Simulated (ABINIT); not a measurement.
The system is LaSb.

```xyz
2
Lattice="0.0000 3.2450 3.2450 3.2450 0.0000 3.2450 3.2450 3.2450 0.0000" Properties=species:S:1:pos:R:3 pbc="T T T"
La    0.0000    0.0000    0.0000
Sb    3.2450    3.2450    3.2450
```

Base run:

```yaml
Program: ABINIT 10.8.3 (patched build)
Functional: RPBE
Potentials_or_basis: JTH PAW PBE v2.0
Cutoff: 544 eV
k_mesh: 7 × 7 × 7
Occupations: fermi-dirac, width 0.05 eV
Spin: no spin polarisation
```

Its results: band gap on the k mesh none (metal or under the smearing width); pressure 3.0 GPa.

Problem. After a change of settings the same cell gave: band gap on the k mesh none (metal or under the smearing width); pressure -1.0 GPa. Which change was it?
A. functional from RPBE to PW91
B. functional from RPBE to rPW86PBE
C. functional from RPBE to PBEsol; k mesh from 7 × 7 × 7 to 9 × 9 × 9

Solution. C.

Caveats: the PAW data sets were made with another functional, which shifts forces and pressure a little; spin-orbit coupling is left out, which moves the levels of the heavy elements (some runs).

The runs don't all hold the same shells in valence.

Runs at the PBE level aren't shown here.

Cost: 8 timed runs behind this (inputs of 2 atoms) took 20 s to 3.1 min of wall time each (median 2.5 min), on one thread of Arm Neoverse V1. Among them: PBEsol single point (2 runs), 20 to 73 s each; PW91 band structure, 3.1 min. The times give a sense of scale, and aren't a controlled comparison. The hosts were shared with other jobs, which can slow a run.
